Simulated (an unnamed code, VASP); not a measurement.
# Li2BPt3 in two plane-wave programs, part 2 of 2

Aim: how closely do two programs agree when they are given the same cell, functional and k mesh? The cell is taken from a series of runs on this material, whose earlier steps may have relaxed, scaled, displaced or heated it; both programs get it as it stands.

VASP 6.6.1 and the unnamed code.

So far: Set-up; VASP: relaxation of cell and atoms, BLYP with D3(BJ).

### 3. The unnamed code: relaxation of cell and atoms, BLYP with D3(BJ)

Level of this step: the unnamed code beside VASP: Kohn-Sham DFT, plane waves, BLYP with D3(BJ) (unnamed code).

The unnamed code runs on its default PAW (the set named soft_2) files.

The same cell, functional (in two slightly different forms), mesh and smearing now go to the unnamed code, which takes its cutoff from its data sets.

input.yaml reads:

```yaml
crystal:
  lattice:
    - [6.7552, 0.0, 0.0]
    - [0.0, 6.7552, 0.0]
    - [0.0, 0.0, 6.7552]
  atoms:
    - { symbol: Li, position: [0.293, 0.293, 0.293] }
    - { symbol: Li, position: [0.457, 0.543, 0.043] }
    - { symbol: Li, position: [0.207, 0.707, 0.793] }
    - { symbol: Li, position: [0.043, 0.457, 0.543] }
    - { symbol: Li, position: [0.793, 0.207, 0.707] }
    - { symbol: Li, position: [0.957, 0.957, 0.957] }
    - { symbol: Li, position: [0.707, 0.793, 0.207] }
    - { symbol: Li, position: [0.543, 0.043, 0.457] }
    - { symbol: B, position: [0.875, 0.375, 0.125] }
    - { symbol: B, position: [0.375, 0.125, 0.875] }
    - { symbol: B, position: [0.625, 0.625, 0.625] }
    - { symbol: B, position: [0.125, 0.875, 0.375] }
    - { symbol: Pt, position: [0.125, 0.3079, 0.9421] }
    - { symbol: Pt, position: [0.4421, 0.375, 0.6921] }
    - { symbol: Pt, position: [0.375, 0.6921, 0.4421] }
    - { symbol: Pt, position: [0.0579, 0.625, 0.1921] }
    - { symbol: Pt, position: [0.625, 0.1921, 0.0579] }
    - { symbol: Pt, position: [0.9421, 0.125, 0.3079] }
    - { symbol: Pt, position: [0.875, 0.8079, 0.5579] }
    - { symbol: Pt, position: [0.5579, 0.875, 0.8079] }
    - { symbol: Pt, position: [0.6921, 0.4421, 0.375] }
    - { symbol: Pt, position: [0.1921, 0.0579, 0.625] }
    - { symbol: Pt, position: [0.3079, 0.9421, 0.125] }
    - { symbol: Pt, position: [0.8079, 0.5579, 0.875] }
kpoints:
  mp_grid: { grid: [6, 6, 6] }
hamiltonian:
  xc: blyp
  dispersion: d3bj
scf:
  occupations: { method: gaussian, width: 0.1 }
output:
  forces: true
  stress: true
  eigenvalues: true
relax:
  adjacent_minimum: "off"
  f_tol: 0.005
  max_steps: 60
  cell: { stress_tol: 0.03 }
```

Launch:

```console
$ dft run input.yaml --threads 4 --pin off --max-ram 16384MiB --backend cpu --events-out ev --progress --plain --runs-dir out
```

Numbers of over 12 decimals in the logs are rounded to 6 here.

Output:

```text
Engine: dft, aarch64-unknown-linux-gnu
Pseudopotentials: kind: paw
Pseudopotential: Li, paw, valence charge 3, recommended cutoff 420 eV (normal), Li.paw
Pseudopotential: B, paw, valence charge 3, recommended cutoff 420 eV (normal), B.paw
Pseudopotential: Pt, paw, valence charge 18, recommended cutoff 420 eV (normal), Pt.paw
Functional definition: BLYP
  parameter beta = 0.0042
  parameter a = 0.04918
  parameter b = 0.132
  parameter c = 0.2533
  parameter d = 0.349
  exchange = b88_x(beta = beta)
  correlation = lyp_c(a = a, b = b, c = c, d = d)
Crystal: 24 atoms, lattice volume = 308.258 Å³
Basis set: ecut = 420 eV, 6031 PW (Γ), exchange–correlation on 96×96×96 points (8 copies of the dense FFT grid, shifted against one another)
Bands: 152, of which v1, the nominal top of the filled ones, is band 126 counted from 1 (125 counted from 0)
Symmetry: 24 space group operations
Space group: P4332 (ITA 212), of the structure as read, at distance tolerance 6.8e-5 Å
k-points: 20 of 216
Non-local potential: Li, projectors of the file, l = 0: 3, l = 1: 2, l = 2: 1
Non-local potential: B, projectors of the file, l = 0: 2, l = 1: 2, l = 2: 1
Non-local potential: Pt, projectors of the file, l = 0: 3, l = 1: 2, l = 2: 2, l = 3: 1
PAW form: soft (Blöchl's): semilocal exchange-correlation on the pseudo side does not see the compensation charge
PAW frozen core: B, regenerated for the run's functional, and the local potential with it (the file was generated under x = pbe(κ = 0.804, μ = 0.219515), c = pbe(β = 0.066725))
PAW frozen core: Pt, regenerated for the run's functional, and the local potential with it (the file was generated under x = pbe(κ = 0.804, μ = 0.219515), c = pbe(β = 0.066725))
PAW one-centre angular grid: Li, 110 points (default); XC on 96 Gauss nodes
PAW one-centre angular grid: B, 110 points (default); XC on 64 Gauss nodes
PAW one-centre angular grid: Pt, 590 points (default); XC on 64 Gauss nodes
Initial density: superposition of atomic densities (neutral atoms: chi_scale 0, normalization atom), corrected by the library's trained network
Initial wavefunctions: pseudopotential atomic-orbital guess
Functional: x = b88, c = lyp
SCF iter   1: F=—  HF=-152894.896153 eV  |F-HF|=—  |Δ(HF+E_count)|=         —  Δρ=1.14e-2  dr2=5.33e-1  ethr=1.77e-3  ⟨swp⟩=5.5  Hψ=10436  notcnv=0  defer=239
preconditioner: auto → Kerker (q_TF=auto, 2.638 Å⁻¹)  [metal: Δε(μ)=0.023 eV  Ē_g=8.108 eV  σ=0.100 eV  W_gap=0.13  n_scr=92 (ndim 8)  ℏωp=25.0 eV  f_vac=0.000  D(μ)=9.36/eV (n_scr^D=80)]
SCF iter   2: F=—  HF=-152894.816957 eV  |F-HF|=—  |Δ(HF+E_count)|=   7.92e-2  Δρ=6.14e-3  dr2=1.65e-1  ethr=2.11e-4  ⟨swp⟩=1.0  Hψ=3500  notcnv=0  defer=241
SCF iter   3: F=—  HF=-152894.786015 eV  |F-HF|=—  |Δ(HF+E_count)|=   3.09e-2  Δρ=1.25e-3  dr2=9.66e-3  ethr=6.56e-5  ⟨swp⟩=2.0  Hψ=3874  notcnv=0  defer=241
SCF iter   4: F=—  HF=-152894.784338 eV  |F-HF|=—  |Δ(HF+E_count)|=   1.68e-3  Δρ=3.63e-4  dr2=8.17e-4  ethr=3.83e-6  ⟨swp⟩=2.0  Hψ=3870  notcnv=0  defer=241
SCF iter   5: F=—  HF=-152894.784197 eV  |F-HF|=—  |Δ(HF+E_count)|=   1.41e-4  Δρ=9.85e-5  dr2=4.32e-5  ethr=3.24e-7  ⟨swp⟩=2.0  Hψ=3888  notcnv=0  defer=241
SCF iter   6: F=—  HF=-152894.783922 eV  |F-HF|=—  |Δ(HF+E_count)|=   2.75e-4  Δρ=2.64e-5  dr2=2.09e-6  ethr=1.72e-8  ⟨swp⟩=2.0  Hψ=4262  notcnv=0  defer=246
SCF iter   7: F=-152894.783923 eV  HF=-152894.783923 eV  |F-HF|=3.58e-8  |Δ(HF+E_count)|=   1.26e-6  Δρ=5.50e-6  dr2=9.13e-8  ethr=3.97e-11  ⟨swp⟩=8.7  Hψ=13148  notcnv=0
SCF 1 converged in 7 iterations: F = -152894.783923 eV  dr2 = 9.13e-8
  greatest PAW one-centre occupation: 1.000 electrons in one spin orbital (limit 2), on the Pt atom at site 23 (counted from 0), in its partial waves of l = 0
relax step   1: F+E_penalty+E_count = -152894.78392343 eV  Δ(F+E_penalty+E_count) = +0.000e0 eV  max|allowed force component| = 4.163e-1 eV/Å  Δτ_max = 0.0000 Å  P = -0.756 GPa  Ω = 308.258 Å³  (7 SCF iters, dr2 threshold 1.00e-7 eV, accepted)
Crystal: 24 atoms, lattice volume = 300.480 Å³
Basis set: ecut = 420 eV, 5887 PW (Γ), exchange–correlation on 96×96×96 points (8 copies of the dense FFT grid, shifted against one another)
Initial density: handed on by an earlier stage of this run
Initial wavefunctions: those handed on with the density
iter 1 solved again at ethr=2.86e-4 eV; its pass at ethr=3.10e-3 eV (dr2=7.21e-1 eV) is discarded
SCF iter   1: F=—  HF=-152895.241675 eV  |F-HF|=—  |Δ(HF+E_count)|=         —  Δρ=1.25e-2  dr2=7.76e-1  ethr=2.86e-4  ⟨swp⟩=2.1  Hψ=12659  notcnv=0
preconditioner: auto → Kerker (q_TF=auto, 2.649 Å⁻¹)  [metal: Δε(μ)=0.012 eV  Ē_g=8.157 eV  σ=0.100 eV  W_gap=0.07  n_scr=80 (ndim 8)  ℏωp=25.3 eV  f_vac=0.000  D(μ)=6.81/eV (n_scr^D=32)]
SCF iter   2: F=—  HF=-152895.131855 eV  |F-HF|=—  |Δ(HF+E_count)|=   1.10e-1  Δρ=7.51e-3  dr2=3.59e-1  ethr=2.86e-4  ⟨swp⟩=1.0  Hψ=3040  notcnv=0
[...]
atom  23  Pt    -0.00134868     0.00134868    -0.00000000
  atom  24  Pt    -0.00134868    -0.00134868     0.00000000
  max |Σ_I F_I| component: 2.81e-17 eV/Å
--- Stress (GPa, compression-positive) ---
       -0.004422      -0.000000      -0.000000
       -0.000000      -0.004422       0.000000
        0.000000       0.000000      -0.004422
  P = ⅓ Tr σ = -0.0044 GPa (-0.044 kbar)
--- Band table (eV; the first three rows and the last of 20) ---
  k-point 0: bands = [... 122 lower, 15.5566, 15.5566, 15.9051, 15.9051, 15.9051, 16.6538, 16.6538, 16.6538, ... 22 higher]
  k-point 1: bands = [... 122 lower, 15.4775, 15.5035, 15.7138, 15.8309, 16.1108, 16.2408, 16.6961, 17.1887, ... 22 higher]
  k-point 2: bands = [... 122 lower, 15.2041, 15.5174, 15.6138, 15.6492, 15.7266, 16.3562, 16.7639, 17.2373, ... 22 higher]
  k-point 19: bands = [... 122 lower, 15.5616, 15.5616, 16.1920, 16.1920, 16.1920, 16.1920, 17.9345, 17.9345, ... 22 higher]
--- Relaxed structure (5 steps of the walk, 5 accepted, 1 SCFs on fresh bases) ---
  F+E_penalty+E_count = -152895.14106430 eV   max|allowed force component| = 1.349e-3 eV/Å   (the final SCF, on the basis selected at the relaxed cell)
  cell:  # Å, volume = 305.6808 Å³
    - [6.736320, 0, 0]
    - [0, 6.736320, 0]
    - [0, 0, 6.736320]
  atoms:
    - { symbol: Li, position: [0.303390, 0.303390, 0.303390] }
    - { symbol: Li, position: [0.446610, 0.553390, 0.053390] }
    - { symbol: Li, position: [0.196610, 0.696610, 0.803390] }
    - { symbol: Li, position: [0.053390, 0.446610, 0.553390] }
    - { symbol: Li, position: [0.803390, 0.196610, 0.696610] }
    - { symbol: Li, position: [0.946610, 0.946610, 0.946610] }
    - { symbol: Li, position: [0.696610, 0.803390, 0.196610] }
    - { symbol: Li, position: [0.553390, 0.053390, 0.446610] }
    - { symbol: B, position: [0.875000, 0.375000, 0.125] }
    - { symbol: B, position: [0.375, 0.125, 0.875000] }
    - { symbol: B, position: [0.625, 0.625, 0.625] }
    - { symbol: B, position: [0.125, 0.875000, 0.375] }
    - { symbol: Pt, position: [0.125, 0.311855, 0.938145] }
    - { symbol: Pt, position: [0.438145, 0.375000, 0.688145] }
    - { symbol: Pt, position: [0.375, 0.688145, 0.438145] }
    - { symbol: Pt, position: [0.061855, 0.625, 0.188145] }
    - { symbol: Pt, position: [0.625, 0.188145, 0.061855] }
    - { symbol: Pt, position: [0.938145, 0.125, 0.311855] }
    - { symbol: Pt, position: [0.875000, 0.811855, 0.561855] }
    - { symbol: Pt, position: [0.561855, 0.875000, 0.811855] }
    - { symbol: Pt, position: [0.688145, 0.438145, 0.375] }
    - { symbol: Pt, position: [0.188145, 0.061855, 0.625] }
    - { symbol: Pt, position: [0.311855, 0.938145, 0.125] }
    - { symbol: Pt, position: [0.811855, 0.561855, 0.875000] }
```

It took 3.4 min on 4 threads of Arm Neoverse V1, shared host; peak memory 1.6 GiB.

### 4. Side by side

Known differences besides the potentials themselves: the data sets hold 252 valence electrons in the unnamed code (on its default PAW (the set named soft_2) files) and 156 in VASP; the cutoff is 420 eV in the unnamed code and 750 eV in VASP; the unnamed code makes its cores anew for this functional, VASP keeps those of its PBE data sets; VASP's log shows a relativistic correction to its local exchange, the unnamed code's none. Total energies have different zeros and are not compared.

The two programs side by side:

| quantity | unnamed code | VASP | difference |
| --- | --- | --- | --- |
| volume (Å³) | 305.68 | 307.37 | -0.55 % |
| edge a after relaxation, in the typed setting (Å) | 6.736 | 6.749 | -0.18 % |

### 5. What came out

* difference in volume (relaxation of cell and atoms, BLYP with D3(BJ)): -0.55 %

In words: The difference in volume is -0.55 % (relaxation of cell and atoms, BLYP with D3(BJ)), within the 1.2 % picked in this series as the mark of a large difference, as far as the stopping tolerances let one tell. The data sets hold unlike numbers of valence electrons (252 in the unnamed code and 156 in VASP), so part of the differences may come from the potentials. VASP runs on this material, other cells and data sets included, that failed, so that no pair exists: relaxation of cell and atoms, BLYP (timeout). Such differences can come from data sets, numerical settings and the points named under the comparisons, not from the functional's error against experiment.

[Lines on the potential files, build, host, timing and source positions are cut from VASP's logs without a mark.]

[Logs are printed without paths, hosts, clocks, repeated set-up lines and the standing remarks that a program may print on its own settings, such as how far it seeks lower states.]

[Hosts, paths, dates, database ids (printed as entryN), source tags and the programs' standing remarks are cut or masked in the printed files.]

[VASP runs that did not converge can be left out without a line of their own.]
